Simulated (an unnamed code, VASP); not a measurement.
## Two plane-wave programs on TaS2

```
CELL_PARAMETERS angstrom
3.35000 0.00000 0.00000
-1.67500 2.90119 0.00000
0.00000 0.00000 5.86000
ATOMIC_POSITIONS crystal
Ta 0.00000 0.00000 0.00000
S 0.66667 0.33333 0.75000
S 0.33333 0.66667 0.25000
```

Alike in both runs: task relaxation of cell and atoms; functional RPBE; dispersion D4; k mesh 9 × 9 × 5; occupations fermi-dirac, width 0.05 eV; no spin polarisation.

|  | VASP | unnamed code |
| --- | --- | --- |
| version | VASP 6.6.1 | unnamed code |
| potentials or method | VASP PAW PBE potentials, release 64 (Ta_pv, S) | unnamed-code PAW |
| plane-wave cutoff (eV) | 600 | 420 |
| valence electrons in the cell | 23 | 25 |

VASP gave:

| Property | Result |
| --- | --- |
| gap on the k mesh at the Fermi level, each at its own relaxed structure (eV) | none |
| relaxed volume (Å³/atom) | 18.32 |
| relaxed cell length with the largest relative difference (Å) | 5.749 |
| energy change over the relaxation (meV/atom) | -36 |

**Question.** What did the unnamed code give for the same quantities?

**Answer.** gap on the k mesh at the Fermi level, each at its own relaxed structure (eV): none; relaxed volume (Å³/atom): 18.30; relaxed cell length with the largest relative difference (Å): 5.742; energy change over the relaxation (meV/atom): -37.

A gap of «none» marks a metal or a gap that the smearing closes. The two sets of potentials don't hold the same shells in valence.

Caveats: the PAW data sets were made with another functional, which shifts forces and pressure a little (VASP); the plane-wave basis is chosen anew once the cell has moved, so the energies of steps on either side of that aren't comparable (unnamed code); the PAW data sets come from PBE, with cores solved anew for the run's functional, which leaves a small shift of forces and pressure (unnamed code). Spin-orbit coupling is left out, which matters for the levels of Ta.

Run times:

|  | VASP | unnamed code |
| --- | --- | --- |
| wall time | not given | 12 s |
| run on | 1 core | 2 threads |
| processor | Intel Xeon 6975P-C (Granite Rapids) | Intel Xeon at 2.7 GHz |
| launch command | `mpirun -np 1 vasp_std > vasp.out` | `dft run input.yaml --threads 2 --pin off --max-ram 5632MiB --backend cpu --events-out ev --progress --plain --runs-dir out` |

Each time is that of a single run on a host shared with other jobs, which can slow it. The unnamed code's time covers its whole relaxation, of 6 steps. The unnamed code was a development build. These times show the scale of the cost.
